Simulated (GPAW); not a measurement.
Runs of GPAW 26.7.0 on TePtSe. It takes space group P3m1 (No. 156, trigonal). Conventional cell: a = 3.908 Å, b = 3.908 Å, c = 5.342 Å, α = 90.00°, β = 90.00°, γ = 120.00°. Pt (site symmetry 3m) is surrounded by 3 Se at 2.59 Å and 3 Te at 2.65 Å. Te (site symmetry 3m) is surrounded by 3 Pt at 2.65 Å. Se (site symmetry 3m) is surrounded by 3 Pt at 2.59 Å. The cell comes from a database or a generator and needn't be the stable form of this composition.

```tsv
task	spin	cell	k mesh	optimizer	fmax	max steps	target pressure	convergence	gap on the mesh (eV)	pressure (GPa)	largest force (eV/Å)
relaxation of cell and atoms	off	relaxed to 20 GPa	6 × 6 × 4	BFGS	0.02 eV/Å	60	20 GPa	density=1e-05 forces=0.0001	none	20.1	0.01
relaxation of cell and atoms	off	relaxed to 2 GPa	6 × 6 × 4	BFGS	0.02 eV/Å	60	2 GPa	density=1e-05 forces=0.0001	none	2.0	0.01
relaxation of cell and atoms	off	relaxed to 5 GPa	6 × 6 × 4	BFGS	0.02 eV/Å	60	5 GPa	density=1e-05 forces=0.0001	none	5.0	-
relaxation of cell and atoms	off	relaxed to 10 GPa	6 × 6 × 4	BFGS	0.02 eV/Å	60	10 GPa	density=1e-05 forces=0.0001	none	10.1	0.01
band structure	SOC, no magnetisation	as given	8 × 8 × 5	-	-	-	-	-	-	-2.8	(a)
```

Alike in all rows: level PBEsol; potentials or basis PAW data sets generated in the run's folder for this functional, pw; cutoff (eV) 600; smearing fermi-dirac 0.05 eV.

**Question.** Fill in the values left out.

**Answer.** (a) 0.09.

Caveats: the real-space grid changes only in steps as the cell moves (some runs); spin-orbit coupling was added after a scalar SCF, so levels and gaps hold it while energy, forces, pressure and moments don't (some runs); this program's spin-orbit splittings come out too wide for heavy elements (some runs).

A k mesh can miss the band edges, and rows without SOC leave out spin-orbit coupling on Pt, Se, Te.

A gap of «none» marks a metal or a gap under the smearing width.

Wall time of the runs with 3 atoms in the input: PBEsol band structure, 2.4 min on one thread of Intel Xeon Platinum 8259CL (Skylake/Cascade Lake); PBEsol cell relaxation (4 runs), 6 to 7.1 min each on one thread of Arm Neoverse V1. The times give a sense of scale, and aren't a controlled comparison. The hosts were shared, so the times are rough.
